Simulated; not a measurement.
# Si: energy along a strain

Si, Fm-3m, a = 3.801 Å (as given, not relaxed at this level: -0.6 GPa). This isn't the element's structure at ambient conditions. The program: PBE+D3(BJ), PAW, 420 eV, Γ-centred 28×28×28 mesh on 1 atom, Gaussian smearing 0.15 eV; no spin polarisation. Cell vectors (Å): 0.000 1.901 1.901; 1.901 0.000 1.901; 1.901 1.901 0.000. The cell is strained by x per cent times the pattern (0 1 0 0 0 0) in the order xx yy zz yz xz xy (engineering shears), with fractional coordinates held. y is the free energy over the start, V0 = 13.729 Å³/atom. Points with a strain past 8.5 % were computed too (3) and aren't used here.

```tsv
x (%)	y (meV/atom)
-7.50	22.24
-5.00	8.88
-2.50	1.93
0.00	0.00
2.50	4.02
5.00	11.93
7.50	?
```

Question: Fit y = c1 x + c2 x² + c3 x³ to the other rows, get the stiffness along the pattern, and predict the missing energy.

Answer: Least squares on the rows shown. y = 0.42532 x + 0.41884 x² − 0.0044818 x³. The clamped-ion stiffness p·C·p = 2 × 4.188 eV × 160.2 / 13.729 Å³ = 98 GPa, which is C22 in these axes (C11 of the cubic crystal) (second derivative at the start, which stands under stress). With a term in x⁴ added, the coefficient of x² becomes 0.4386, 5 % more, which shows how far this figure hangs on the form. At x = 7.50 the fit asked for gives 24.86 meV/atom. The run gave 22.15 meV/atom, so the fit is 2.71 meV/atom too high, 12 % of the span of the series, against an rms of 0.23 meV/atom on the fitted rows. The row lies outside the fitted range. With a term in x⁴ added, a fit to the same known rows predicts 22.52 meV/atom, so most of the miss is curvature that the known rows already hold.

Time and hardware: 10 of the runs behind this (PBE+D3(BJ) single point) needed 2.6 to 11 s of wall time each (median 7.4 s), on 1 to 2 threads of Arm Neoverse V2 or Intel Xeon at 2.7 GHz. Launch command of the longest: `dft run input.yaml --threads 1 --pin off --max-ram 2560MiB --backend cpu --events-out ev --progress --plain --runs-dir out`. The hosts were shared with other jobs. The program was a development build.
